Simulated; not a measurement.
# Cr (P6_3/mmc): further runs

Aim: see how the results for Cr move with the level of theory and the settings. Levels: RPBE+D3(BJ), revPBE+D4, BLYP, PBE. Tasks: relaxation of cell and atoms, single point.

Program: an electronic-structure code. These are calculated values, not measurements. Logs are shortened: lines on timing, memory, paths and dates and some standing lists are left out, and cuts for length are marked.

### 1 Starting point

Symmetry: P6_3/mmc, No. 194, hexagonal system. The conventional cell has a = 2.714 Å, b = 2.714 Å, c = 4.410 Å, α = 90.00°, β = 90.00°, γ = 120.00°. Cr (site symmetry -6m2) is surrounded by 12 Cr at 2.71 Å.

This isn't the form of Cr at room conditions, which is bcc.

### 2 Relaxation of cell and atoms, RPBE+D3(BJ), collinear spin, ferromagnetic start

input.yaml

```yaml
crystal:
  lattice:
    - [2.714, 0.0, 0.0]
    - [-1.357, 2.3503929459, 0.0]
    - [0.0, 0.0, 4.41]
  atoms:
    - { symbol: Cr, position: [0.6666666667, 0.3333333333, 0.75], spin: 3.0 }
    - { symbol: Cr, position: [0.3333333333, 0.6666666667, 0.25], spin: 3.0 }
hamiltonian:
  xc: rpbe
  pseudopotentials: { kind: paw }
  dispersion: d3bj
magnetization:
  spin_polarized: true
kpoints:
  mp_grid: { grid: [11, 11, 6] }
scf:
  occupations: { method: fermi_dirac, width: 0.05 }
output:
  forces: true
  stress: true
  eigenvalues: true
relax:
  f_tol: 0.01
  max_steps: 40
  cell: { stress_tol: 0.05 }
```

Potentials or basis: built-in PAW.

Command:

```bash
> dft run input.yaml --threads 2 --pin off --max-ram 5632MiB --backend cpu --events-out ev --progress --plain --runs-dir out
```

Log:

```text
Warning: RAYON_NUM_THREADS=2 ignored (pool sized by the plan → 2); use --threads N
Engine: dft, x86_64-unknown-linux-gnu
Pseudopotentials: kind: paw
Pseudopotential: Cr, paw, valence charge 14, recommended cutoff 420 eV (normal), Cr.paw
Functional definition: RPBE
  parameter kappa = 0.804
  parameter beta = 0.06672455060314922
  exchange = rpbe_x(kappa = kappa, mu = beta*pi^2/3)
  correlation = pbe_c(beta = beta)
Crystal: 2 atoms, lattice volume = 28.131 Å³
Basis set: ecut = 420 eV, 549 PW (Γ), exchange–correlation on 40×40×60 points (8 copies of the dense FFT grid, shifted against one another)
Bands: 21, of which v1, the nominal top of the filled ones, is band 14 counted from 1 (13 counted from 0)
Symmetry: 24 space group operations
Space group: P63/mmc (ITA 194), of the structure as read, at distance tolerance 3.0e-5 Å
Magnetic group: BNS 194.263 (UNI 1493), of the structure as read, at distance tolerance 3.0e-5 Å
k-points: 64 of 726
Non-local potential: Cr, projectors of the file, l = 0: 3, l = 1: 2, l = 2: 3, l = 3: 1
PAW form: soft (Blöchl's): semilocal exchange-correlation on the pseudo side does not see the compensation charge
PAW frozen core: Cr, regenerated for the run's functional, and the local potential with it (the file was generated under x = pbe(κ = 0.804, μ = 0.2195149727645171), c = pbe(β = 0.06672455060314922))
PAW one-centre angular grid: Cr, 590 points (default); XC on 64 Gauss nodes
Initial density: superposition of atomic densities (chi_scale 0.1, normalization cell)
Starting moments: Σ|m| = 6 μB on 2 of 2 sites
Initial wavefunctions: pseudopotential atomic-orbital guess
Functional: x = rpbe, c = pbe(β = 0.06672455060314922)
SCF iter   1: F=—  HF=-6768.753377 eV  |F-HF|=—  |Δ(HF+E_count)|=         —  Δρ=1.42e-1 (↑1.42e-1 ↓4.89e-2)  dr2=7.84e0  dr2_m=9.11e-1  M=4.351 μB ∫|m|=4.351 μB  β_m=0.30  ethr=3.10e-3  ⟨swp⟩=3.6  Hψ=9411  notcnv=0
Mixer restart at iter 1: flushing history
preconditioner: auto → none  [metal: Δε(μ)=0.024 eV  Ē_g=6.073 eV  σ=0.050 eV  W_gap=0.12  n_scr=8 (ndim 8)  ℏωp=24.3 eV  f_vac=0.000  D(μ)=1.57/eV (n_scr^D=22)  sad-step TF]
SCF iter   2: F=—  HF=-6767.513232 eV  |F-HF|=—  |Δ(HF+E_count)|=    1.24e0  Δρ=7.86e-2 (↑7.86e-2 ↓3.20e-2)  dr2=2.55e0  dr2_m=3.39e-1  M=4.316 μB ∫|m|=4.317 μB  β_m=0.47  ethr=3.10e-3  ⟨swp⟩=2.3  Hψ=5937  notcnv=0  defer=81
SCF iter   3: F=—  HF=-6767.257995 eV  |F-HF|=—  |Δ(HF+E_count)|=   2.55e-1  Δρ=1.70e-2 (↑1.70e-2 ↓1.66e-2)  dr2=6.43e-2  dr2_m=4.62e-2  M=4.075 μB ∫|m|=4.080 μB  β_m=0.69  ethr=3.10e-3  ⟨swp⟩=2.5  Hψ=5166  notcnv=0  defer=81
SCF iter   4: F=—  HF=-6767.791749 eV  |F-HF|=—  |Δ(HF+E_count)|=         —  Δρ=7.48e-2 (↑7.48e-2 ↓6.14e-2)  dr2=5.20e-2  dr2_m=1.19e0  M=2.365 μB ∫|m|=2.374 μB  β_m=1.00  ethr=2.29e-4  ⟨swp⟩=2.0  Hψ=5947  notcnv=0  defer=82
Mixer restart at iter 4: flushing history
SCF iter   5: F=—  HF=-6767.586151 eV  |F-HF|=—  |Δ(HF+E_count)|=   2.06e-1  Δρ=2.56e-2 (↑2.56e-2 ↓1.09e-2)  dr2=2.69e-1  dr2_m=1.68e-2  M=2.524 μB ∫|m|=2.528 μB  β_m=0.69  ethr=1.79e-4  ⟨swp⟩=2.6  Hψ=5695  notcnv=0  defer=82
SCF iter   6: F=—  HF=-6767.657945 eV  |F-HF|=—  |Δ(HF+E_count)|=   7.18e-2  Δρ=4.43e-2 (↑4.43e-2 ↓9.20e-3)  dr2=4.31e-1  dr2_m=1.31e-1  M=1.983 μB ∫|m|=1.989 μB  β_m=0.35  ethr=1.79e-4  ⟨swp⟩=2.9  Hψ=6724  notcnv=0  defer=62
[... 154 lines left out ...]
SCF converged after 6 iterations
Magnetization: 0.0000 μB (14.0000 up, 14.0000 down)
Absolute magnetization: 0.0000 μB (∫|ρ↑−ρ↓|, with the PAW one-centre terms)
Spin contamination: 0.0000 ħ² per cell (⟨S²⟩ above its minimum at these occupations)
Per-site moments (μB) at R_I (Å): [(3.863663000810219e-9, 0.9907286263179301), (3.863662847214192e-9, 0.9907286263179301)]
Free energy (F): -6768.921474 eV
Harris-Foulkes:  -6768.921474 eV  (|F-HF|=2.73e-12)
Internal energy: -6768.901534 eV  (E = F + TS)
E sigma→0 (E₀):  -6768.911504 eV
Entropy (-TS):   -0.019940 eV (-9.970 meV/atom)
Fermi energy:    21.411686 eV
--- Per-component energies (eV) ---
  E_band       = -228.365184
  E_kinetic    = 694.311563
  E_local      = -2209.785391  (includes V_loc(G=0)·N_el)
  E_nonlocal   = 158.534193
  E_hartree    = 985.609422
  E_xc         = -282.555252
  E_vxc        = -360.262246  (∫ρ·V_xc dr)
  E_paw        = -2401.316368  (= ΣΔE_a)
  E_vpaw       = -482.382990  (= ΣTr[D̂ρ^β])
  E_aug_tail   = 0.000745  (compensation charges beyond the density's cutoff)
  E_ewald      = -3707.994981
  E_disp       = -5.603912  (pairwise vdW)
  E_core_change = -0.101553  (= ΣΔE_core)
  E_smearing   = -0.019940  (= −TS)
  E_closure    = 0.000000  (closes the sum)
  Σ components = -6768.921474   (vs F -6768.921474, Δ=0.00e0)
--- Forces (eV/Å), atoms counted from 1 ---
  atom   1  Cr     0.00000000    -0.00000000     0.00000000
  atom   2  Cr     0.00000000     0.00000000     0.00000000
  max |Σ_I F_I| component: 0.00e0 eV/Å
--- Stress (GPa, compression-positive) ---
        0.002844       0.000000       0.000000
        0.000000       0.002844       0.000000
        0.000000       0.000000       0.002593
  P = ⅓ Tr σ = 0.0028 GPa (0.028 kbar)
--- Band table (eV; the first three rows and the last of 128) ---
  k-point 0 ↑: bands = ["-50.3172", "-50.1154", "-22.0296", "-21.0145", "-20.8779", "-20.8779", "-20.7801", "-20.7801", "13.4033", "16.8894", "20.0646", "20.9395", "20.9395", "21.3595", "21.3595", "21.4092", "22.5799", "22.5799", "23.9744", "23.9744", "31.0459"]
  k-point 1 ↑: bands = ["-50.3039", "-50.1291", "-21.9640", "-21.0851", "-20.8713", "-20.8713", "-20.7867", "-20.7867", "13.6827", "16.8285", "19.9683", "20.8485", "20.9096", "20.9096", "21.2860", "21.2860", "22.7386", "22.7386", "23.9370", "23.9370", "32.0207"]
  k-point 2 ↑: bands = ["-50.2673", "-50.1664", "-21.7831", "-21.2758", "-20.8535", "-20.8535", "-20.8046", "-20.8046", "14.4640", "16.4568", "19.7442", "19.9348", "20.8904", "20.8904", "21.1185", "21.1185", "23.1064", "23.1064", "23.7913", "23.7913", "34.3059"]
  k-point 63 ↓: bands = ["-49.9485", "-49.9485", "-21.8330", "-21.8330", "-21.5618", "-21.5618", "-21.1645", "-21.1645", "18.3005", "18.3005", "19.1624", "19.1624", "20.1268", "20.1268", "21.9322", "21.9322", "24.0422", "24.0422", "29.9448", "29.9448", "32.7957"]
--- Relaxed structure (7 steps of the walk, 7 accepted, 2 SCFs on fresh bases) ---
  F+E_penalty+E_count = -6768.92147386 eV   max|allowed force component| = 4.626e-18 eV/Å   (the final SCF, on the basis selected at the relaxed cell)
  cell:  # Å, volume = 21.1895 Å³
    - [2.4017663668313456, 0.0, 0.0]
    - [-1.2008831834156728, 2.079990687631, 0.0]
    - [0.0, 0.0, 4.241598497989599]
  atoms:
    - { symbol: Cr, position: [0.6666666666666667, 0.33333333333333337, 0.7500000000000001] }
    - { symbol: Cr, position: [0.33333333333333337, 0.6666666666666667, 0.25] }
```

Run time: 55 s. Hardware: 2 threads of Intel Xeon at 2.50GHz (Skylake/Cascade Lake), shared host; peak memory 0.38 GiB.

Results:

```yaml
Free_energy: -6768.9215 eV
Relaxed_volume: 10.59 Å³/atom
Relaxed_cell: a = 2.402 Å, b = 2.402 Å, c = 4.242 Å, α = 90.00°, β = 90.00°, γ = 120.00°
Space_group_after_relaxing_to_0.05_Å: P6_3/mmc (No. 194)
Energy_gained_by_relaxing: 708.0 meV/atom
Ionic_steps: 9
Pressure_after_relaxing: 0.0 GPa
Band_gap_on_the_k_mesh: none (metal or under the smearing width)
Net_moment: 0.00 μB per cell
Absolute_moment: 0.00 μB per cell
```

Step by step:
```csv
step,energy change (eV),largest force (eV/Å),volume (Å³)
1,0.0000,0.0000,28.13
2,-0.9805,0.0000,24.33
3,-1.3870,0.0000,21.47
4,-1.4174,0.0000,20.83
5,-1.4226,0.0000,21.21
6,-1.4228,0.0000,21.18
7,-1.4160,0.0000,21.18
8,-1.4160,0.0000,21.19
9,-1.4160,0.0000,21.19
```

Final structure:
```xyz
2
Lattice="2.4018 0.0000 0.0000 -1.2009 2.0800 0.0000 0.0000 0.0000 4.2416" Properties=species:S:1:pos:R:3 pbc="T T T"
Cr    1.2009    0.6933    3.1812
Cr    0.0000    1.3867    1.0604
```

Levels at points of the mesh, in eV from the Fermi level:
Spin up:
```csv
k point,band 12,band 13,band 14,band 15,band 16,band 17
"(0.00, 0.00, 0.00)",-0.47,-0.47,-0.05,-0.05,0.00,1.17
"(0.00, 0.00, -0.50)",-1.81,-0.45,-0.45,-0.45,-0.45,2.09
```
Spin down:
```
            k point  band 12  band 13  band 14  band 15  band 16  band 17
 (0.00, 0.00, 0.00)    -0.47    -0.47    -0.05    -0.05     0.00     1.17
(0.00, 0.00, -0.50)    -1.81    -0.45    -0.45    -0.45    -0.45     2.09
```

Caveat: the volume moved by over 15 %; the starting moments collapsed, and a magnetic state may lie lower; the plane-wave basis is chosen anew once the cell has moved, so the energies of steps on either side of that aren't comparable; the volume moved by -25 % from the deposited cell, more than functionals usually miss; pairwise dispersion overbinds metals, which lowers pressure and volume; the PAW data sets come from PBE, with cores solved anew for the run's functional, which leaves a small shift of forces and pressure; the starting moments weren't kept.

(Part 1 of 2 ends here.)
